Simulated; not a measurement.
**C, one cell by several methods**

```
CELL_PARAMETERS angstrom
0.00000 1.78037 1.78037
1.78037 0.00000 1.78037
1.78037 1.78037 0.00000
ATOMIC_POSITIONS crystal
C 0.00000 0.00000 0.00000
C 0.25000 0.25000 0.25000
```

Atom numbers follow the list: C1, C2.

The cell is the one relaxed in the Materials Project (mp-66), not relaxed further here; entries there can be hypothetical.

All numbers are computed: DFT, r2SCAN, PAW with the program's default frozen-core files, scalar-relativistic; DFT, r2SCAN, all-electron LAPW, scalar-relativistic.

For PAW: a Γ-centred 14×14×14 k mesh, Fermi–Dirac smearing of 0.03 eV, cutoff 500 eV, no spin polarisation; the PAW files were made with PBE, and the program remakes their frozen cores for this functional. LAPW targets a basis error of 0.5 meV/atom. The runs share mesh, smearing and spin set-up. Plane-wave (PAW) pressures include the program's estimate of the Pulay term.

Stress and pressure are positive in compression.

Levels count from the top of the valence band.

PAW results:

```tsv
quantity	PAW
pressure (GPa)	-0.17
band gap (eV)	4.361
highest filled level at U (eV)	-5.692
lowest empty level at U (eV)	6.001
highest filled level at W (eV)	-8.742
lowest empty level at W (eV)	11.294
highest filled level at K (eV)	-5.692
lowest empty level at K (eV)	6.001
```

Problem. What does full-potential LAPW give for the same quantities?

Solution. 
```csv
quantity,LAPW
pressure (GPa),-0.37
band gap (eV),4.357
highest filled level at U (eV),-5.688
lowest empty level at U (eV),5.999
highest filled level at W (eV),-8.742
lowest empty level at W (eV),11.293
highest filled level at K (eV),-5.688
lowest empty level at K (eV),5.999
```

Cost: of two timed runs behind this (inputs of 2 atoms), the shorter took 8.7 s of wall time and the longer 25 s, on one thread (processor not recorded). Launch command: `dft run input.yaml --threads 1 --pin off --max-ram 2048MiB --backend cpu --events-out ev --progress --plain --runs-dir out`. The program was a development build.
